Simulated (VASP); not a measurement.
Input of a VASP 6.6.1 run:

INCAR

```
SYSTEM = ZnCdSeS
  PREC = Accurate
  ENCUT = 520
  EDIFF = 1E-7
  ISMEAR = 0
  SIGMA = 0.1
  LREAL = Auto
  LASPH = .TRUE.
  NELM = 100
  ALGO = Fast
  ISIF = 2
  LWAVE = .FALSE.
  LCHARG = .TRUE.
  GGA = PS
  LELF = .TRUE.
  LVHAR = .TRUE.
  NBANDS = 86
  ISYM = 0
```

The input KPOINTS:

```
Automatic mesh
0
Gamma
  2 2 2
  0.5 0.5 0.5
```

The input POSCAR:

```
ZnCdSeS
1.0
   -2.0537614393      3.5572191595     -6.8276490000
   -2.0537614393      3.5572191595      6.8276490000
    8.2150457572      0.0000000000      0.0000000000
Zn Cd Se S
4 4 4 4
Direct
    0.8385818333      0.8280848333      0.1666666667
    0.3385818333      0.3280848333      0.1666666667
    0.8385818333      0.8280848333      0.6666666667
    0.3385818333      0.3280848333      0.6666666667
    0.2415150000      0.7584850000      0.5000000000
    0.7415150000      0.2584850000      0.5000000000
    0.2415150000      0.7584850000      0.0000000000
    0.7415150000      0.2584850000      0.0000000000
    0.1565508333      0.5101158333      0.1666666667
    0.6565508333      0.0101158333      0.1666666667
    0.1565508333      0.5101158333      0.6666666667
    0.6565508333      0.0101158333      0.6666666667
    0.0540190000      0.9459810000      0.5000000000
    0.5540190000      0.4459810000      0.5000000000
    0.0540190000      0.9459810000      0.0000000000
    0.5540190000      0.4459810000      0.0000000000
```

Potentials or basis: VASP PAW PBE potentials, release 64 (Zn, Cd, Se, S).

Launch:

```bash
$ cat potpaw_PBE.64/Zn/POTCAR potpaw_PBE.64/Cd/POTCAR potpaw_PBE.64/Se/POTCAR potpaw_PBE.64/S/POTCAR > POTCAR
$ mpirun -np 1 vasp_std > vasp.out
```

Task: Estimate the pressure.

Result: -3.1 GPa.

Task: Estimate the largest force.

Result: 0.052 eV/Å.

Task: Predict the band gap on the k mesh.

Result: 2.08 eV.

Stress tensor (GPa, compression positive):
```
-3.29 -0.21 -0.01
-0.21 -3.06 -0.01
-0.01 -0.01 -3.09
```

Caveat: the PAW data sets were made with another functional, which shifts forces and pressure a little. A k mesh can miss the band edges.

Timing: the PBEsol single point behind this (16 atoms in its input) needed 7 min (wall time) on one MPI rank of AMD EPYC 7R13 (Zen 3). The host was shared, so the time is rough.
